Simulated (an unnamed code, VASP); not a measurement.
# InAs: VASP beside the unnamed code

Aim: how closely do two programs agree when they are given the same cell, functional and k mesh? The cell is taken from a series of runs on this material, whose earlier steps may have relaxed, scaled, displaced or heated it; both programs get it as it stands.

Main program and level: unnamed code; plane waves, with VASP 6.6.1 beside it; LDA.

## 1. The starting structure

Symmetry: R3m, No. 160, trigonal system. Conventional cell: a = 4.176 Å, b = 4.176 Å, c = 10.570 Å, α = 90.00°, β = 90.00°, γ = 120.00°. As has 4 In at 2.58 to 2.60 Å nearest. Nearest to In lie 4 As at 2.58 to 2.60 Å. Farther neighbours are not listed.

## 2. The unnamed code: zone-centre phonons, LDA

The unnamed code runs on its PAW soft_1 files.

Second derivatives magnify differences that forces hide, and they need a tight electronic threshold.

input.yaml

```yaml
crystal:
  lattice:
    - [0.0657587873, 3.018292236, 3.018292236]
    - [3.018292236, 0.0657587873, 3.018292236]
    - [3.018292236, 3.018292236, 0.0657587873]
  atoms:
    - { symbol: As, position: [0.7518982492, 0.7518982492, 0.7518982492] }
    - { symbol: In, position: [-0.0018982492, -0.0018982492, -0.0018982492] }
kpoints:
  mp_grid: { grid: [12, 12, 12], shift: [0.5, 0.5, 0.5] }
hamiltonian:
  xc: lda
  pseudopotentials: { kind: paw, paw: { folder: soft_1 }, xc_functional: pbe }
scf:
  occupations: { method: gaussian, width: 0.015 }
output:
  eigenvalues: true
phonons:
  method: dfpt
```

Launch:

```console
dft run input.yaml --threads 4 --pin off --max-ram 10240MiB --backend cpu --events-out ev --progress --plain --runs-dir out
```

Numbers of over 12 decimals in the logs are rounded to 6 here.

The program printed:

```text
Engine: dft, aarch64-unknown-linux-gnu
Pseudopotentials: kind: paw
Pseudopotential: As, paw, valence charge 15, recommended cutoff 420 eV (normal), soft_1/As.paw
Pseudopotential: In, paw, valence charge 13, recommended cutoff 420 eV (normal), soft_1/In.paw
Functional definition: SPW92
  exchange = slater_x
  correlation = pw_c
Crystal: 2 atoms, lattice volume = 53.197 Å³
Basis set: ecut = 420 eV, 1013 PW (Γ), exchange–correlation on 60×60×60 points (8 copies of the dense FFT grid, shifted against one another)
Bands: 18, of which v1, the nominal top of the filled ones, is band 14 counted from 1 (13 counted from 0)
Symmetry: 6 space group operations
k-points: 468 of 1728 (irreducible under 2 space group operations, time reversal used)
Non-local potential: As, projectors of the file, l = 0: 2, l = 1: 2, l = 2: 3, l = 3: 1
Non-local potential: In, projectors of the file, l = 0: 2, l = 1: 2, l = 2: 2, l = 3: 1
PAW form: soft (Blöchl's): semilocal exchange-correlation on the pseudo side does not see the compensation charge
PAW frozen core: As, regenerated for the run's functional, and the local potential with it (the file was generated under x = pbe(κ = 0.804, μ = 0.219515), c = pbe(β = 0.066725))
PAW frozen core: In, regenerated for the run's functional, and the local potential with it (the file was generated under x = pbe(κ = 0.804, μ = 0.219515), c = pbe(β = 0.066725))
PAW one-centre angular grid: As, 590 points (default); XC on 64 Gauss nodes
PAW one-centre angular grid: In, 590 points (default); XC on 64 Gauss nodes
Initial density: superposition of atomic densities (chi_scale 0.1, normalization cell, long waves kept (reshape's long-wave potential 0.00 eV rms))
Initial wavefunctions: pseudopotential atomic-orbital guess
Functional: x = slater, c = lda
SCF iter   1: F=—  HF=-10231.418369 eV  |F-HF|=—  |Δ(HF+E_count)|=         —  Δρ=2.90e-2  dr2=4.00e-1  ethr=3.10e-3  ⟨swp⟩=6.0  Hψ=42446  notcnv=0
preconditioner: auto → none  [insulator: Δε(μ)=0.383 eV  Ē_g=14.829 eV  σ=0.015 eV  W_gap=1.00  n_scr=14 (ndim 8)  ℏωp=21.6 eV  f_vac=0.003  D(μ)=0.00/eV (n_scr^D=0)  ε∞_Penn≈3.1]
SCF iter   2: F=—  HF=-10231.303328 eV  |F-HF|=—  |Δ(HF+E_count)|=   1.15e-1  Δρ=1.29e-2  dr2=6.50e-2  ethr=1.43e-3  ⟨swp⟩=2.0  Hψ=14040  notcnv=0
SCF iter   3: F=—  HF=-10231.288512 eV  |F-HF|=—  |Δ(HF+E_count)|=   1.48e-2  Δρ=2.64e-3  dr2=7.87e-3  ethr=2.32e-4  ⟨swp⟩=2.7  Hψ=17878  notcnv=0
SCF iter   4: F=—  HF=-10231.285037 eV  |F-HF|=—  |Δ(HF+E_count)|=   3.47e-3  Δρ=7.31e-4  dr2=1.35e-4  ethr=2.81e-5  ⟨swp⟩=3.0  Hψ=18470  notcnv=0
SCF iter   5: F=—  HF=-10231.285062 eV  |F-HF|=—  |Δ(HF+E_count)|=   2.53e-5  Δρ=1.87e-4  dr2=6.29e-6  ethr=4.82e-7  ⟨swp⟩=3.0  Hψ=16816  notcnv=0
SCF iter   6: F=—  HF=-10231.285069 eV  |F-HF|=—  |Δ(HF+E_count)|=   6.54e-6  Δρ=3.25e-5  dr2=5.59e-7  ethr=2.24e-8  ⟨swp⟩=3.0  Hψ=15374  notcnv=0
SCF iter   7: F=—  HF=-10231.285068 eV  |F-HF|=—  |Δ(HF+E_count)|=   6.55e-7  Δρ=5.99e-6  dr2=1.56e-8  ethr=2.00e-9  ⟨swp⟩=2.0  Hψ=12636  notcnv=0
SCF iter   8: F=—  HF=-10231.285068 eV  |F-HF|=—  |Δ(HF+E_count)|=   1.03e-8  Δρ=8.17e-7  dr2=1.89e-10  ethr=5.57e-11  ⟨swp⟩=2.0  Hψ=14976  notcnv=0
SCF iter   9: F=—  HF=-10231.285068 eV  |F-HF|=—  |Δ(HF+E_count)|=  2.55e-11  Δρ=2.57e-7  dr2=2.37e-11  ethr=1.00e-12  ⟨swp⟩=6.0  Hψ=40608  notcnv=0
SCF iter  10: F=-10231.285068 eV  HF=-10231.285068 eV  |F-HF|=3.64e-12  |Δ(HF+E_count)|=  9.09e-12  Δρ=4.17e-8  dr2=4.76e-13  ethr=1.00e-12  ⟨swp⟩=5.2  Hψ=34245  notcnv=0
SCF 1 converged in 10 iterations: F = -10231.285068 eV  dr2 = 4.76e-13
  greatest PAW one-centre occupation: 0.999 electrons in one spin orbital (limit 2), on the As atom at site 0 (counted from 0), in its partial waves of l = 2
DFPT response loops at Γ: preconditioner auto → none (the input reference at scf.mixing.eps_inf says where Resta's filter doesn't serve); β = 0.50; Broyden in place of MSR1
SCF converged after 10 iterations
Free energy (F): -10231.285068 eV
Harris-Foulkes:  -10231.285068 eV  (|F-HF|=3.64e-12)
Internal energy: -10231.285068 eV  (E = F + TS)
E sigma→0 (E₀):  -10231.285068 eV
Fermi energy:    8.079003 eV
--- Per-component energies (eV) ---
  E_band       = -314.923919
  E_kinetic    = 319.527815
  E_local      = -3433.597855  (includes V_loc(G=0)·N_el)
  E_nonlocal   = -59.423981
  E_hartree    = 1710.632675
  E_xc         = -212.808116
  E_vxc        = -165.287378  (∫ρ·V_xc dr)
  E_paw        = -6001.933106  (= ΣΔE_a)
  E_vpaw       = -397.407922  (= ΣTr[D̂ρ^β])
  E_aug_tail   = 0.000063  (compensation charges beyond the density's cutoff)
  E_ewald      = -2556.042326
  E_core_change = 2.359764  (= ΣΔE_core)
  E_smearing   = -0.000000  (= −TS)
  E_closure    = 0.000000  (closes the sum)
  Σ components = -10231.285068   (vs F -10231.285068, Δ=0.00e0)
--- Band table (eV; the first three rows and the last of 468) ---
  k-point 0: bands = [... 10 lower, -4.2942, 7.0409, 7.9386, 7.9386, 8.2189, 11.5520, 11.8825, 11.8825]
  k-point 1: bands = [... 10 lower, -4.1901, 6.2341, 7.4907, 7.8802, 8.9169, 11.6723, 11.9698, 12.0964]
  k-point 2: bands = [... 10 lower, -3.9382, 5.0686, 7.1017, 7.6542, 9.2279, 12.1321, 12.2394, 12.4733]
  k-point 467: bands = [... 10 lower, -2.6691, 1.8872, 6.5432, 6.8332, 8.8202, 12.3726, 12.5607, 14.6438]
--- Phonons (Γ-DFPT): 2 representative perturbations + reference, on 468 of 1728 k-points (Σ response iterations 6) ---
  k mesh reduced under 2 symmetry operations, with k and −k counted as one. Each operation leaves every solved perturbation unchanged. A smaller set is not used because it would not reduce the number of displacements times k-points to solve
  ASR residual: 9.360e-6 → 0.000e0 eV/Å²; symmetrization residual: 2.288e-5 eV/Å²
  ASR residual per site (eV/Å²): 9.36e-6 7.02e-6
  Γ frequencies (cm⁻¹): 0.00 0.00 0.00 220.87 223.86 223.86
  non-analytic LO–TO correction: not included (Born effective charges unavailable; polar crystals: no LO–TO splitting at Γ)
```

Elapsed: 42 s, on 4 threads of Arm Neoverse V1, shared host; peak memory 1.4 GiB.

(Part 1 of 3 ends here.)

[Lines on the potential files, build, host, timing and source positions are cut from VASP's logs without a mark.]

[Logs are printed without paths, hosts, clocks, repeated set-up lines and the standing remarks that a program may print on its own settings, such as how far it seeks lower states.]

[Hosts, paths, dates, database ids (printed as entryN), source tags and the programs' standing remarks are cut or masked in the printed files.]

[VASP runs that did not converge can be left out without a line of their own.]
